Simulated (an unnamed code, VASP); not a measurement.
## Cross-check of Ti16O31 (V_O hop (2.5 A)) between VASP and the unnamed code

Aim: how closely do two programs agree when they are given the same cell, functional and k mesh? The structure shown is the start of the unnamed-code relaxation below; VASP solves that cell, so the two are compared at the walk's first step.

Method: plane waves, with VASP 6.6.1 beside it; PBEsol, in the unnamed code.

## Step 1: The structure

The cell holds 47 atoms: 16 Ti and 31 O. Cell: a = 7.538 Å, b = 7.538 Å, c = 9.558 Å, α = 90.0°, β = 90.0°, γ = 90.0°. It derives from TiO2 (TiO2 (I4_1/amd)). Nearest the centre at fractional (0.375, 0.250, 0.375): O24 at 1.22 Å, Ti11 at 1.51 Å, Ti2 at 1.52 Å, O22 at 2.65 Å, O34 at 2.65 Å, O30 at 2.65 Å, O42 at 2.66 Å, O39 at 2.93 Å. The cell carries charge +2.

## Step 2: unnamed code: relaxation, PBEsol

The unnamed code runs on its default PAW (the set named soft_2) files.

The two programs are compared at the cell with which this relaxation starts, whose forces are those of its first step.

Contents of input.yaml:

```yaml
crystal:
  lattice:
    - [7.53758642, 0.0, 0.0]
    - [0.0, 7.53758642, 0.0]
    - [0.0, 0.0, 9.55830747]
  atoms:
    - { symbol: Ti, position: [-0.00066526, -0.00309706, -0.00102066] }
    - { symbol: Ti, position: [0.25, 0.25, 0.5] }
    - { symbol: Ti, position: [0.0, 0.25, 0.25] }
    - { symbol: Ti, position: [0.25045353, -0.00403577, 0.75167341] }
    - { symbol: O, position: [0.0, 0.25, 0.45743051] }
    - { symbol: O, position: [0.24942167, -0.00211101, 0.95673619] }
    - { symbol: O, position: [-0.00424132, 0.00377803, 0.21216595] }
    - { symbol: O, position: [0.24696889, 0.24983032, 0.71053704] }
    - { symbol: O, position: [0.00827872, 0.25009951, 0.04754922] }
    - { symbol: O, position: [0.25, 0.0, 0.54256949] }
    - { symbol: O, position: [1.584e-05, 0.00120844, 0.79242259] }
    - { symbol: O, position: [0.5, 0.25, 0.457152] }
    - { symbol: Ti, position: [-0.00115693, 0.50375654, -0.00064022] }
    - { symbol: Ti, position: [0.25143663, 0.74986848, 0.4978206] }
    - { symbol: Ti, position: [-0.00225606, 0.74992176, 0.25338216] }
    - { symbol: Ti, position: [0.24993759, 0.50335472, 0.75192415] }
    - { symbol: O, position: [-0.00130941, 0.75033421, 0.46023866] }
    - { symbol: O, position: [0.24914818, 0.50344227, 0.9567328] }
    - { symbol: O, position: [-0.00381871, 0.49626861, 0.21177046] }
    - { symbol: O, position: [0.24144055, 0.7496774, 0.70392027] }
    - { symbol: O, position: [-0.00027024, 0.75034524, 0.04566504] }
    - { symbol: O, position: [0.25, 0.5, 0.54256949] }
    - { symbol: O, position: [-0.00023437, 0.49760728, 0.79236555] }
    - { symbol: O, position: [0.24783514, 0.74949197, 0.29209721] }
    - { symbol: Ti, position: [0.50018361, -0.00747079, -0.00504355] }
    - { symbol: Ti, position: [0.75, 0.25, 0.5] }
    - { symbol: Ti, position: [0.5, 0.25, 0.25] }
    - { symbol: Ti, position: [0.7506468, -0.00233156, 0.75072464] }
    - { symbol: O, position: [0.75135524, 0.00233104, 0.95713862] }
    - { symbol: O, position: [0.5, 0.0, 0.20743051] }
    - { symbol: O, position: [0.74875857, 0.24979552, 0.70981517] }
    - { symbol: O, position: [0.50145817, 0.2502432, 0.03333933] }
    - { symbol: O, position: [0.73189759, 0.00404715, 0.54128529] }
    - { symbol: O, position: [0.49995291, -0.00601695, 0.79101066] }
    - { symbol: O, position: [0.75, 0.25, 0.29256949] }
    - { symbol: Ti, position: [0.49973523, 0.50794665, -0.00510983] }
    - { symbol: Ti, position: [0.74590547, 0.75054452, 0.49917643] }
    - { symbol: Ti, position: [0.49872865, 0.75019636, 0.24935198] }
    - { symbol: Ti, position: [0.7503481, 0.50151988, 0.75069707] }
    - { symbol: O, position: [0.49867852, 0.75089836, 0.4548471] }
    - { symbol: O, position: [0.7512421, 0.49894043, 0.95732877] }
    - { symbol: O, position: [0.5, 0.5, 0.20743051] }
    - { symbol: O, position: [0.75710823, 0.74988824, 0.70480454] }
    - { symbol: O, position: [0.5040288, 0.75015355, 0.03852054] }
    - { symbol: O, position: [0.73095448, 0.49606633, 0.54159267] }
    - { symbol: O, position: [0.49973453, 0.50481098, 0.79122758] }
    - { symbol: O, position: [0.74850654, 0.74917977, 0.29220435] }
total_charge: 2
basis:
  ecutwfc: 420
  xc_grid: 2
hamiltonian:
  xc: pbesol
kpoints:
  mp_grid: { grid: [1, 1, 1], shift: [0.25, 0.25, 0.25] }
scf:
  occupations: { method: fixed }
  max_iter: 100
output:
  forces: true
relax:
  f_tol: 0.02
  max_steps: 70
  random_displacement: { amplitude: 0.01, seed: 8594 }
```

Launch:

```sh
$ dft run input.yaml --threads 32 --pin off --max-ram 84787MiB --backend cuda --events-out ev --progress --plain --runs-dir out --max-vram 78GiB
```

Numbers of over 12 decimals in the logs are rounded to 6 here.

Log:

```text
The last accepted step is kept in <dir> (removed where the run ends without a failure and the disk answers)
Engine: dft, aarch64-unknown-linux-gnu
Pseudopotentials: kind: paw
Pseudopotential: Ti, paw, valence charge 12, recommended cutoff 420 eV (normal), Ti.paw
Pseudopotential: O, paw, valence charge 6, recommended cutoff 420 eV (normal), O.paw
Functional definition: PBEsol
  exchange = pbesol_x
  correlation = pbesol_c
[...]
Crystal: 47 atoms, lattice volume = 543.057 Å³
Basis set: ecut = 420 eV, 10615 PW (Γ), exchange–correlation on 108×108×128 points (8 copies of the dense FFT grid, shifted against one another)
Bands: 235, of which v1, the nominal top of the filled ones, is band 188 counted from 1 (187 counted from 0)
Symmetry: 1 space group operations
k-points: 1
Non-local potential: Ti, projectors of the file, l = 0: 3, l = 1: 2, l = 2: 3, l = 3: 1
Non-local potential: O, projectors of the file, l = 0: 2, l = 1: 2, l = 2: 1
PAW form: soft (Blöchl's): semilocal exchange-correlation on the pseudo side does not see the compensation charge
PAW frozen core: Ti, regenerated for the run's functional, and the local potential with it (the file was generated under x = pbe(κ = 0.804, μ = 0.219515), c = pbe(β = 0.066725))
PAW frozen core: O, regenerated for the run's functional, and the local potential with it (the file was generated under x = pbe(κ = 0.804, μ = 0.219515), c = pbe(β = 0.066725))
PAW one-centre angular grid: Ti, 590 points (default); XC on 64 Gauss nodes
PAW one-centre angular grid: O, 110 points (default); XC on 64 Gauss nodes
Initial density: superposition of atomic densities (neutral atoms scaled as one to the charged cell's electrons: chi_scale 0, normalization atom), corrected by the library's trained network
Initial wavefunctions: pseudopotential atomic-orbital guess
[...]
Functional: x = pbesol(κ = 0.804, μ = 0.123457), c = pbesol(β = 0.046)
SCF iter   1: F=—  HF=-57052.037841 eV  |F-HF|=—  |Δ(HF+E_count)|=         —  Δρ=1.86e-2  dr2=3.99e0  ethr=1.77e-3  ⟨swp⟩=4.0  Hψ=719  notcnv=0  defer=42
preconditioner: auto → Resta (q_TF=auto, 2.566 Å⁻¹)  ε∞=8.2  [insulator: Δε(μ)=1.765 eV  Ē_g=9.345 eV  n_scr=138 (ndim 8)  ℏωp=25.1 eV  f_vac=0.099  ε∞_Penn≈8.2]
SCF iter   2: F=—  HF=-57051.445775 eV  |F-HF|=—  |Δ(HF+E_count)|=   5.92e-1  Δρ=1.02e-2  dr2=1.08e0  ethr=1.06e-3  ⟨swp⟩=2.0  Hψ=348  notcnv=0  defer=44
[...]
SCF iter  11: F=-57051.192350 eV  HF=-57051.192350 eV  |F-HF|=4.22e-7  |Δ(HF+E_count)|=   2.81e-6  Δρ=1.91e-5  dr2=2.69e-6  ethr=2.66e-9  ⟨swp⟩=4.0  Hψ=697  notcnv=0
SCF 1 converged in 11 iterations: F = -57051.192350 eV  dr2 = 2.69e-6
  greatest PAW one-centre occupation: 0.999 electrons in one spin orbital (limit 2), on the Ti atom at site 35 (counted from 0), in its partial waves of l = 0
relax step   1: F+E_penalty+E_count = -57051.19235037 eV  Δ(F+E_penalty+E_count) = +0.000e0 eV  max|allowed force component| = 5.672e0 eV/Å  Δτ_max = 0.0000 Å  (11 SCF iters, dr2 threshold 1.00e-5 eV, accepted)
[...]
relax step   2: F+E_penalty+E_count = -57053.31769273 eV  Δ(F+E_penalty+E_count) = -2.125e0 eV  max|allowed force component| = 1.875e0 eV/Å  Δτ_max = 0.1954 Å  (7 SCF iters, dr2 threshold 1.00e-4 eV, accepted)
[...]
relax step   3: F+E_penalty+E_count = -57053.75510612 eV  Δ(F+E_penalty+E_count) = -4.374e-1 eV  max|allowed force component| = 9.404e-1 eV/Å  Δτ_max = 0.2000 Å  (8 SCF iters, dr2 threshold 1.00e-4 eV, accepted)
[...]
relax step   4: F+E_penalty+E_count = -57053.83381156 eV  Δ(F+E_penalty+E_count) = -7.871e-2 eV  max|allowed force component| = 2.415e-1 eV/Å  Δτ_max = 0.0944 Å  (7 SCF iters, dr2 threshold 9.67e-5 eV, accepted)
[...]
relax step   5: F+E_penalty+E_count = -57053.84507844 eV  Δ(F+E_penalty+E_count) = -1.127e-2 eV  max|allowed force component| = 3.332e-2 eV/Å  Δτ_max = 0.0217 Å  (7 SCF iters, dr2 threshold 3.85e-6 eV, accepted)
[...]
relax step   6: F+E_penalty+E_count = -57053.84573340 eV  Δ(F+E_penalty+E_count) = -6.550e-4 eV  max|allowed force component| = 1.653e-2 eV/Å  Δτ_max = 0.0067 Å  (7 SCF iters, accepted)
SCF converged after 7 iterations
[...]
atom  36  Ti    -0.00492949     0.00115057     0.00245861
  atom  37  Ti    -0.00415622    -0.00298716    -0.00129611
  atom  38  Ti    -0.00501579     0.00221620    -0.00236352
  atom  39  Ti     0.00566015     0.01652935     0.00730509
  atom  40  O      0.00764776    -0.00592647     0.00097162
  atom  41  O      0.00137422    -0.00275462    -0.00420280
  atom  42  O     -0.00080236    -0.00368752     0.00047699
  atom  43  O      0.00102789    -0.00920010     0.00310477
  atom  44  O      0.00344457     0.00298549    -0.00163165
  atom  45  O     -0.00281184    -0.00216533    -0.00204368
  atom  46  O     -0.00480933    -0.00106538    -0.00029473
  atom  47  O     -0.00805112     0.00262315     0.00353032
  max |Σ_I F_I| component: 3.24e-5 eV/Å
--- Relaxed structure (6 steps of the walk, 6 accepted, 0 SCFs on fresh bases) ---
  F+E_penalty+E_count = -57053.84573340 eV   max|allowed force component| = 1.653e-2 eV/Å
  atoms:
    - { symbol: Ti, position: [-0.00108358, -0.00222543, -0.00109023] }
    - { symbol: Ti, position: [0.248872, 0.249774, 0.525445] }
    - { symbol: Ti, position: [-0.019794, 0.249338, 0.240719] }
    - { symbol: Ti, position: [0.249069, -0.0082512, 0.755067] }
    - { symbol: O, position: [0.018387, 0.250249, 0.439942] }
    - { symbol: O, position: [0.248890, -0.0050238, 0.958669] }
    - { symbol: O, position: [0.019541, 0.00441283, 0.208986] }
    - { symbol: O, position: [0.249253, 0.249779, 0.715976] }
    - { symbol: O, position: [-0.002065, 0.250102, 0.040009] }
    - { symbol: O, position: [0.247958, -0.00138039, 0.546890] }
    - { symbol: O, position: [-0.00185747, -0.0012764, 0.793085] }
    - { symbol: O, position: [0.476674, 0.250312, 0.438932] }
    - { symbol: Ti, position: [-0.00161507, 0.503131, -0.0013926] }
    - { symbol: Ti, position: [0.248393, 0.749906, 0.500288] }
    - { symbol: Ti, position: [0.0019835, 0.748936, 0.251528] }
    - { symbol: Ti, position: [0.248883, 0.507364, 0.755028] }
    - { symbol: O, position: [-0.00169714, 0.750739, 0.457771] }
    - { symbol: O, position: [0.248727, 0.505981, 0.958766] }
    - { symbol: O, position: [0.018244, 0.495315, 0.209280] }
    - { symbol: O, position: [0.249654, 0.749739, 0.711294] }
    - { symbol: O, position: [-0.00956244, 0.749976, 0.045791] }
    - { symbol: O, position: [0.247783, 0.501255, 0.546983] }
    - { symbol: O, position: [-0.00204563, 0.500003, 0.793216] }
    - { symbol: O, position: [0.249008, 0.748784, 0.295083] }
    - { symbol: Ti, position: [0.499118, -0.00204428, -0.0011424] }
    - { symbol: Ti, position: [0.752215, 0.250486, 0.504515] }
    - { symbol: Ti, position: [0.517752, 0.249399, 0.241712] }
    - { symbol: Ti, position: [0.748989, -0.00399635, 0.750848] }
    - { symbol: O, position: [0.748890, 0.00256918, 0.957725] }
    - { symbol: O, position: [0.480134, 0.00416184, 0.209354] }
    - { symbol: O, position: [0.750981, 0.249849, 0.701883] }
    - { symbol: O, position: [0.498448, 0.249962, 0.040404] }
    - { symbol: O, position: [0.747819, 0.00334034, 0.538220] }
    - { symbol: O, position: [0.500148, -0.000617473, 0.792958] }
    - { symbol: O, position: [0.749251, 0.248715, 0.287137] }
    - { symbol: Ti, position: [0.498674, 0.502722, -0.000802432] }
    - { symbol: Ti, position: [0.748250, 0.750665, 0.496656] }
    - { symbol: Ti, position: [0.496657, 0.749735, 0.251357] }
    - { symbol: Ti, position: [0.748519, 0.502706, 0.750905] }
    - { symbol: O, position: [0.498988, 0.750454, 0.457850] }
    - { symbol: O, position: [0.748599, 0.498266, 0.957691] }
    - { symbol: O, position: [0.480773, 0.495466, 0.208923] }
    - { symbol: O, position: [0.749322, 0.749704, 0.704489] }
    - { symbol: O, position: [0.506096, 0.750216, 0.045583] }
    - { symbol: O, position: [0.748261, 0.496575, 0.537921] }
    - { symbol: O, position: [0.499941, 0.499314, 0.792890] }
    - { symbol: O, position: [0.749026, 0.749601, 0.289649] }
```

Wall time 3.2 s (1 × NVIDIA GB200 (shared by up to 2 runs) with 32 threads of Arm Neoverse V2, shared host); peak memory 1.2 GiB.

The column dr2 measures how far the density is from self-consistency, as an energy; F and HF (Harris–Foulkes) agree once it is small.

## Step 3: VASP: single point, PBEsol, start cell, pair 1

The same cell, functional and mesh now go to VASP, with its own data sets.

Lines of VASP's logs that name or quote its potential files are left out.

Contents of INCAR:

```
SYSTEM = Ti16O31
PREC = Accurate
ENCUT = 520
EDIFF = 1E-06
NELM = 120
ISMEAR = 0
SIGMA = 0.01
LREAL = Auto
ALGO = Normal
GGA = PS
NELECT = 376
NBANDS = 224
LASPH = .TRUE.
LORBIT = 11
LWAVE = .FALSE.
LCHARG = .FALSE.
ISIF = 2
ISYM = 0
GGA_COMPAT = .FALSE.
EFERMI = MIDGAP
NCORE = 2
```

Contents of POSCAR:

```
Ti16O31
1.0
    7.5375864195      0.0000000000      0.0000000000
    0.0000000000      7.5375864195      0.0000000000
    0.0000000000      0.0000000000      9.5583074700
Ti O
16 31
Direct
    0.9988964637      0.9962694955      0.9998311417
    0.2496710346      0.2489184064      0.4994524412
    0.0002949220      0.2512503200      0.2502614618
    0.2498722927      0.9959894324      0.7526136842
    0.0001289537      0.5037944229      0.9996155177
    0.2521284526      0.7492312109      0.4970827748
    0.9988379569      0.7506697350      0.2533331353
    0.2496513997      0.5026477693      0.7527802409
    0.5009294474      0.9915946569      0.9945032109
    0.7504769677      0.2488182418      0.4997090766
    0.4986768696      0.2499788255      0.2499250006
    0.7499233422      0.9977858960      0.7498525259
    0.4997541375      0.5069378694      0.9955695085
    0.7465584720      0.7501804537      0.5000407253
    0.4978037784      0.7503586274      0.2500910342
    0.7491378123      0.5020616401      0.7506638620
    0.0004245391      0.2487434167      0.4574077590
    0.2490354200      0.9972042775      0.9575789468
    0.9952930556      0.0050075711      0.2120260314
    0.2476857838      0.2509049840      0.7102988705
    0.0095683148      0.2502047599      0.0473177915
    0.2488232832      0.0004919347      0.5422814673
    0.0012580950      0.0015518230      0.7926708807
    0.4990080101      0.2502050252      0.4564764226
    0.9984273480      0.7496901111      0.4611294430
    0.2485877966      0.5045149453      0.9571614042
    0.9965559267      0.4969204718      0.2126324149
    0.2411465553      0.7483838574      0.7039364470
    0.0006295119      0.7494729328      0.0460085639
    0.2495960770      0.4999080329      0.5435633888
    0.0006066929      0.4984770709      0.7919363364
    0.2481724117      0.7495047732      0.2931090058
    0.7509328166      0.0016335468      0.9563133461
    0.4990101328      0.9992013359      0.2071330103
    0.7490300855      0.2505511572      0.7106479909
    0.5004292873      0.2500256574      0.0327015009
    0.7308331465      0.0042444621      0.5418900800
    0.5001826566      0.9926774969      0.7909680687
    0.7494960171      0.2495449996      0.2934682745
    0.4996328785      0.7501693096      0.4544025199
    0.7513917168      0.4976528017      0.9571060597
    0.5001225578      0.5008867282      0.2066583447
    0.7572563261      0.7486418975      0.7051433553
    0.5033002328      0.7507099335      0.0392767235
    0.7306009767      0.4963380573      0.5425780680
    0.5004766500      0.5037758493      0.7915204678
    0.7481949375      0.7504605168      0.2923235111
```

Contents of KPOINTS:

```
Points of the shifted mesh
1
Reciprocal
 0.2500000000  0.2500000000  0.2500000000 1
```

The projector-augmented-wave data sets are Ti_sv and O (PBE family, release 64).

Launch:

```sh
$ mpirun -np 8 vasp_std
```

Log:

```text
[banner, memory and clock lines left out]
running    8 mpi-ranks, on    1 nodes
[...]
|                                                                             |
|               ----> ADVICE to this user running VASP <----                  |
|                                                                             |
|     You enforced a specific xc type in the INCAR file but a different       |
|     [... a line on the potential file left out ...]
|     I HOPE YOU KNOW WHAT YOU ARE DOING!                                     |
|                                                                             |

 LDA part: xc-table for (Slater+PW92), standard interpolation
 POSCAR, INCAR and KPOINTS ok, starting setup
[...]
entering main loop
       N       E                     dE             d eps       ncg     rms          rms(c)
DAV:   1     0.639562374813E+04    0.63956E+04   -0.18172E+05   448   0.197E+03
DAV:   2     0.950751078931E+03   -0.54449E+04   -0.52247E+04   448   0.629E+02
DAV:   3    -0.436757625813E+03   -0.13875E+04   -0.13456E+04   544   0.272E+02
DAV:   4    -0.568136135421E+03   -0.13138E+03   -0.13096E+03   616   0.936E+01
DAV:   5    -0.578873085849E+03   -0.10737E+02   -0.10731E+02   712   0.206E+01BRMIX: very serious problems
 the old and the new charge density differ
 old charge density:   378.00000 new  375.99999
    0.900E+01
DAV:   6    -0.452288291661E+03    0.12658E+03   -0.86063E+02   624   0.104E+02    0.366E+01
DAV:   7    -0.450569698259E+03    0.17186E+01   -0.15035E+02   648   0.340E+01    0.220E+01
DAV:   8    -0.448965225166E+03    0.16045E+01   -0.24274E+01   680   0.177E+01    0.110E+01
DAV:   9    -0.448493894228E+03    0.47133E+00   -0.10122E+01   664   0.957E+00    0.506E+00
[...]
DAV:  18    -0.448384407360E+03   -0.40077E-05   -0.30086E-05   640   0.178E-02    0.796E-03
DAV:  19    -0.448384408406E+03   -0.10463E-05   -0.45960E-06   432   0.846E-03    0.448E-03
DAV:  20    -0.448384408264E+03    0.14195E-06   -0.12906E-06   344   0.480E-03
   1 F= -.44838441E+03 E0= -.44838441E+03  d E =0.000000E+00
```

From OUTCAR (step 3):

```text
  Total      -17.3833241    -25.3673543    -21.9905080     -0.2396227     -0.2104897     -0.2841254
  in kB      -51.2858790    -74.8410981    -64.8784160     -0.7069570     -0.6210060     -0.8382530
  external PRESSURE =     -63.6684644 kB  Pullay stress =       0.0000000 kB

 POSITION                                       TOTAL-FORCE (eV/Angst)
 -----------------------------------------------------------------------------------
      7.52927      7.50947      9.55669        -0.020643      0.341917     -0.546310
      1.88192      1.87624      4.77392         0.068522      0.074517      5.624138
      0.00222      1.89382      2.39208        -3.961286      0.031252     -1.222732
      1.88343      7.50736      7.19371        -0.257940     -0.200498     -0.138081
      0.00097      3.79739      9.55463        -0.313352     -0.339255     -0.658862
      1.90044      5.64740      4.75127        -0.442305     -0.048744      0.785905
      7.52883      5.65824      2.42144        -0.426546      0.034926      0.386834
      1.88177      3.78875      7.19530        -0.242907      0.217806     -0.195083
      3.77580      7.47423      9.50577         0.041306      1.223811     -0.216620
      5.65678      1.87549      4.77637        -0.200673      0.271395      1.464776
      3.75882      1.88424      2.38886         4.303009     -0.059936     -1.890948
      5.65261      7.52090      7.16732         0.224290      0.458157     -0.156978
      3.76694      3.82109      9.51596         0.299576     -1.127399     -0.354108
      5.62725      5.65455      4.77954         0.308349     -0.193460      0.198100
[...]
-----------------------------------------------------------------------------------
    total drift:                               -0.046277     -0.050248     -0.010088

  FREE ENERGIE OF THE ION-ELECTRON SYSTEM (eV)
  ---------------------------------------------------
  free  energy   TOTEN  =      -448.3844082640 eV

  energy  without entropy=     -448.3844082640  energy(sigma->0) =     -448.38440826

[... 3 further parts left out ...]
[key lines of the parts left out:]
E-fermi :   3.7153
```

This run has no spin polarisation, so a moment on Ti, if there is one, isn't seen. The cell is charged against a uniform background. The PAW data sets were made with PBE, which is usual practice but a small mismatch for other functionals.

## Step 4: Side by side

Known differences besides the potentials themselves: fixed occupations in the unnamed code, narrow Gaussian smearing in VASP; the cutoff is 420 eV in the unnamed code and 520 eV in VASP (PREC = Accurate, projectors in real space); the unnamed code makes its cores anew for this functional, VASP keeps those of its PBE data sets. Total energies have different zeros and are not compared.

Forces on 7 of the 47 atoms, those with the largest forces and the largest differences (eV/Å; atoms numbered as in POSCAR):

```tsv
atom	unnamed code x, y, z	VASP x, y, z
Ti2	0.075, 0.096, 5.672	0.069, 0.075, 5.624
Ti3	-4.025, 0.004, -1.252	-3.961, 0.031, -1.223
Ti11	4.388, -0.060, -1.885	4.303, -0.060, -1.891
O17	1.921, 0.054, -1.320	1.912, 0.060, -1.292
O20	0.158, -0.296, -1.698	0.160, -0.301, -1.685
O24	-2.416, -0.015, -1.919	-2.400, -0.014, -1.882
O36	-0.341, -0.001, 1.694	-0.339, -0.003, 1.671
```

The forces differ by 17 meV/Å r.m.s., which is 1.9 % of the r.m.s. force of 0.895 eV/Å (both taken over all components). The cell carries a charge of +2 e against a uniform background, so its pressure also hangs on how the neutralising background is counted, and in a defect's cell a gap may be the spacing between its levels.

(Continued in part 2 of 3.)

[Lines on the potential files, build, host, timing and source positions are cut from VASP's logs without a mark.]

[Logs are printed without paths, hosts, clocks, repeated set-up lines and the standing remarks that a program may print on its own settings, such as how far it seeks lower states.]

[Hosts, paths, dates, database ids (printed as entryN), source tags and the programs' standing remarks are cut or masked in the printed files.]

[VASP runs that did not converge can be left out without a line of their own.]
